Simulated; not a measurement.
**An elastic constant from a strain scan in InP**

These are results of an electronic-structure code, DFT PBE, scalar-relativistic, plane waves, PAW, not measurements. The runs took a 420 eV cutoff, a Γ-centred 9×9×6 mesh and Gaussian smearing (0.05 eV). No spin polarisation. Energies are free energies at this smearing, counted from the undisturbed cell; pressure is positive in compression.

Zero of the scan (relaxed at this level; this wurtzite form isn't the usual structure):

```
CELL_PARAMETERS angstrom
4.20747 0.00000 0.00000
-2.10374 3.64378 0.00000
0.00000 0.00000 6.90212
ATOMIC_POSITIONS crystal
In 0.66667 0.33333 0.50010
In 0.33333 0.66667 0.00010
P 0.66667 0.33333 0.87490
P 0.33333 0.66667 0.37490
```

The cell is strained by ε times the Voigt pattern (0, 0, 0, 0, 1, 0) (xx, yy, zz, yz, xz, xy; engineering shear) with fractional coordinates fixed. The cell holds 4 atoms in V0 = 105.82 Å³. The stress column is τ = (1/V0) dE/dε, got from the stress tensor σ (compression positive) at each point as −det(1 + εP) σ : P(1 + εP)⁻¹, with P the pattern as a tensor.

| ε | ΔE (meV/atom) | τ (GPa) |
| --- | --- | --- |
| -0.0350 | 3.411 | -1.180 |
| -0.0300 | 2.506 | -1.012 |
| -0.0200 | 1.114 | -0.675 |
| -0.0100 | 0.279 | -0.337 |
| 0.0000 | 0.000 | 0.000 |
| 0.0100 | 0.279 | 0.337 |
| 0.0200 | 1.114 | 0.675 |
| 0.0300 | 2.506 | 1.012 |
| 0.0350 | 3.411 | 1.180 |
| 0.0400 | ? | ? |

Question: Which combination of elastic constants does this scan measure, and how large is it?

Answer: For small ε, τ = τ0 + Kε with K = pᵀCp, which for this pattern is C55 in the Cartesian frame shown. The parabola through τ at ε = -0.0100, 0 and 0.0100 has slope K = 34 GPa at zero. The energies per cell, E = NΔE, of the same two points give K = 2[E(ε₊)/ε₊ − E(ε₋)/ε₋]/[(ε₊ − ε₋)V0] = 34 GPa, in agreement. These are clamped-ion values.

Question: Predict the withheld row at ε = 0.0400 from the harmonic law, and compare.

Answer: ΔE = V0(τ0 ε + Kε²/2)/N = 4.457 meV/atom and τ = 1.35 GPa. The calculation gives 4.453 meV/atom and 1.35 GPa, a miss of 0.01 meV/atom at most, so the harmonic law still holds here.

Forces appear on the atoms along this scan, and letting them relax would lower the energy and soften the response.

Cost: 6 runs of about 2.6 core-minutes in all, on Arm Neoverse V2 (shared hosts).